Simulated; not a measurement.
# Two runs on Al

The cell is COD entry 4313206, as deposited and not checked against the literature; nothing was relaxed.

First run: DFT, PBE, PAW with the program's default frozen-core files, scalar-relativistic.

Command: `dft run input.yaml --threads 1 --pin off --max-ram 2048MiB --backend cpu --events-out ev --progress --plain --runs-dir out` The run took 1.2 s on 1 thread of Arm Neoverse V1 (shared host).

```yaml
crystal:
  lattice:
    - [0.0, 2.02398, 2.02398]
    - [2.02398, 0.0, 2.02398]
    - [2.02398, 2.02398, 0.0]
  atoms:
    - { symbol: Al, position: [0.0, 0.0, 0.0] }
kpoints:
  mp_grid: { grid: [14, 14, 14] }
scf:
  occupations: { method: fermi_dirac, width: 0.05 }
hamiltonian:
  xc: pbe
  pseudopotentials: { kind: paw }
output:
  forces: true
  stress: true
  eigenvalues: true
  efg: { contact_densities: true }
  write_density: true
  write_potential: true
  elf: true
  volumetric_format: npy
basis:
  ecutwfc: 200
```

Result: converged; pressure 0.00 GPa; 6 SCF iterations.

The input is then changed:

```diff
@@ -7,5 +7,5 @@
     - { symbol: Al, position: [0.0, 0.0, 0.0] }
 kpoints:
-  mp_grid: { grid: [14, 14, 14] }
+  mp_grid: { grid: [5, 5, 5] }
 scf:
   occupations: { method: fermi_dirac, width: 0.05 }
@@ -18,9 +18,6 @@
   eigenvalues: true
   efg: { contact_densities: true }
-  write_density: true
-  write_potential: true
-  elf: true
-  volumetric_format: npy
 basis:
   ecutwfc: 200
+accuracy: high
```

(1) Predict the outcome of the changed run.

Answers

(1) It converged; energy at zero smearing +43.0 meV/atom from the first run; pressure 1.22 GPa; 7 SCF iterations.
